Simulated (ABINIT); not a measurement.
Here is an ABINIT 10.8.3 (patched build) calculation.

run.abi

```
ndtset 7
getwfk -1
scalecart1 3*0.9795861087
scalecart2 3*0.9864848297
scalecart3 3*0.9932883884
scalecart4 3*1.0000000000
scalecart5 3*1.0066227096
scalecart6 3*1.0131594038
scalecart7 3*1.0196128224

pp_dirpath "./"
pseudos "Hg.GGA_PBE-JTH.xml, Se.GGA_PBE-JTH.xml"

acell 3*1.0
rprim
     0.0000000000     5.7428776927     5.7428776927
     5.7428776927     0.0000000000     5.7428776927
     5.7428776927     5.7428776927     0.0000000000
ntypat 2
znucl 80 34
natom 2
typat 1 2
xred
     0.0000000000     0.0000000000     0.0000000000
     0.7500000000     0.7500000000     0.7500000000

ecut 19.0
pawecutdg 38.0

kptopt 1
ngkpt 8 8 8
nshiftk 1
shiftk 0.0 0.0 0.0

ixc 11

nband 13
occopt 3
tsmear 0.00183747

nstep 100
tolvrs 1.0e-9

iomode 3
prtwf 1
prtden 0
prteig 0
prtebands 0
enunit 2
```

Potentials or basis: JTH PAW PBE v2.0.

Run with:

```console
$ abinit run.abi > log 2>&1
```

(1) Predict the bulk modulus.

(2) Estimate the equilibrium volume.

Results:

(1) 43 GPa (rough).

(2) 30.74 Å³/atom (rough: see the caveat).

Caveat: pressures at fixed basis lie under the slope of the energies; the minimum lies near or beyond the end of the volumes run.

Cost: the PBE equation of state behind this (2 atoms in its input) took 4.6 min of wall time on one thread of Intel Xeon at 2.7 GHz. The host was shared, so the time is rough.
